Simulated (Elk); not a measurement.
**Bands of SnSe2**

```xyz
3
Lattice="3.8419 0.0000 0.0000 -1.9209 3.3272 0.0000 0.0000 0.0000 6.4859" Properties=species:S:1:pos:R:3 pbc="T T T"
Sn    0.0000    0.0000    0.0000
Se    1.9209    1.1091    4.9105
Se    0.0000    2.2181    1.5754
```

Atoms are numbered in the order listed.

Structure from Materials Project entry mp-665 (possibly hypothetical), not relaxed further.

Spin–orbit coupling is left out, though it moves levels of the heavy atoms by tenths of an eV or more.

Level of theory: DFT, TB-mBJ exchange potential with LDA correlation, all-electron APW+lo, Dirac cores, scalar-relativistic bands (Elk 11.2.3 with local patches).

Numerical set-up: a Γ-centred 7×7×4 k mesh, Fermi–Dirac smearing of 0.0272 eV, R·Kmax = 8 on the mean sphere radius, lmax = 10, no spin polarisation; no run of a second program bears this one out, and levels, gaps and moments can depend on Elk's basis and start.

Points in fractions of the reciprocal vectors of this cell: Γ (0, 0, 0), M (0.5, 0, 0), K (0.333, 0.333, 0), A (0, 0, 0.5), L (0.5, 0, 0.5), H (0.333, 0.333, 0.5). The path joins them by straight lines in the order Γ–M–K–Γ–A–L–H–A–L; legs that retrace an earlier one aren't tabulated. Energies are in eV from the top of the valence band.

Q: Metal or insulator at this level of theory?

A: An insulator or semiconductor: gap 1.35 eV.

Q: Tabulate bands 24 to 29, counted from the lowest band of the run, along the path.

A: 
```tsv
k (1/Å)	point	band 24	band 25	band 26	band 27	band 28	band 29
0.00	Γ	-0.20	-0.19	-0.19	1.87	3.87	5.21
0.24		-0.83	-0.16	-0.02	2.59	4.45	5.14
0.47		-1.60	-0.25	-0.05	2.47	4.70	5.97
0.71		-2.06	-0.55	-0.18	1.82	4.69	6.09
0.94	M	-2.23	-0.81	-0.24	1.59	4.58	6.07
1.13		-2.42	-0.82	-0.65	1.88	5.23	5.89
1.31		-2.59	-1.18	-0.90	2.09	6.37	6.45
1.49	K	-3.01	-1.11	-1.11	2.05	6.78	6.78
1.76		-2.19	-1.41	-0.56	2.25	6.20	6.61
2.03		-1.22	-0.94	-0.14	2.65	5.58	5.71
2.31		-0.52	-0.30	-0.08	2.71	4.74	4.94
2.58	Γ	-0.20	-0.19	-0.19	1.87	3.87	5.21
2.74		-0.50	-0.16	-0.16	2.19	3.87	5.17
2.90		-0.53	-0.12	-0.12	2.65	3.86	5.08
3.06	A	-0.54	-0.10	-0.10	2.84	3.85	5.04
3.30		-0.91	-0.69	-0.08	2.89	4.56	5.43
3.54		-1.51	-1.12	-0.21	2.29	5.18	6.16
3.77		-1.81	-0.79	-0.38	1.62	5.07	5.81
4.01	L	-1.82	-0.63	-0.45	1.35	4.97	5.49
4.19		-2.06	-0.53	-0.48	1.79	5.26	5.78
4.37		-2.70	-0.53	-0.37	2.48	5.45	5.52
4.55	H	-3.21	-0.41	-0.41	2.72	5.40	5.40
4.83		-2.45	-0.68	-0.39	2.61	5.20	5.99
5.10		-1.56	-0.67	-0.67	2.64	5.27	6.30
5.37		-1.29	-0.51	-0.22	2.89	4.67	5.58
5.64	A	-0.54	-0.10	-0.10	2.84	3.85	5.04
```

Q: What is the character of the state at the top of the valence band on the path?

A: Se p 63 %, Sn d 3 % inside the spheres, with 33 % between them (or in higher l).

Q: What is the character of the state at the bottom of the conduction band on the path?

A: Se p 30 %, Sn s 25 %, Se d 2 % inside the spheres, with 40 % between them (or in higher l).

Time and hardware: the Elk run behind this (3 atoms in its input) took 4.3 min of wall time on one thread of Arm Neoverse N1. Command: `OMP_NUM_THREADS=1 elk`. The host was shared with other jobs.
